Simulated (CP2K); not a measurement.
The system is YZn.

```
Y Zn
1.0
     3.56000    0.00000    0.00000
     0.00000    3.56000    0.00000
     0.00000    0.00000    3.56000
Y Zn
1 1
Direct
  0.00000 0.00000 0.00000
  0.50000 0.50000 0.50000
```

Base run:

- Program: CP2K 2026.2
- Functional: OLYP
- Potentials or basis: POTENTIAL_UZH Y GTH-PBE-q11, Zn GTH-PBE-q12; TZVP-MOLOPT-PBE-GTH basis
- Density cutoff: 9184 eV
- k mesh: 8 × 8 × 8
- Occupations: fermi-dirac, width 0.05 eV
- Spin: no spin polarisation

Its results: band gap on the k mesh none (metal or under the smearing width); pressure 1.9 GPa.

Problem. After a change of settings the same cell gave: band gap on the k mesh none (metal or under the smearing width); pressure -4.0 GPa. Which change was it?
A. functional from OLYP to TPSS
B. functional from OLYP to optB88-vdW
C. functional from OLYP to LDA
D. functional from OLYP to PW91

Solution. C.

LDA binds more tightly than OLYP, so the same cell stands under less pressure.

Caveats: the potentials were made for another functional, which shifts forces and pressure; the basis of atomic orbitals isn't converged, which shifts pressures, moduli and gaps.

Runs at the PBE level aren't shown here.

Time and hardware: 6 timed runs behind this (inputs of 2 atoms) needed 95 s to 3.3 min of wall time each (median 97 s), on one thread of Arm Neoverse V2. Among them: LDA single point, 95 s; PW91 single point, 96 s; optB88-vdW single point, 97 s; OLYP single point, 1.7 min; TPSS single point, 3.3 min. Each time covers all that its run computed. The hosts were shared with other jobs.
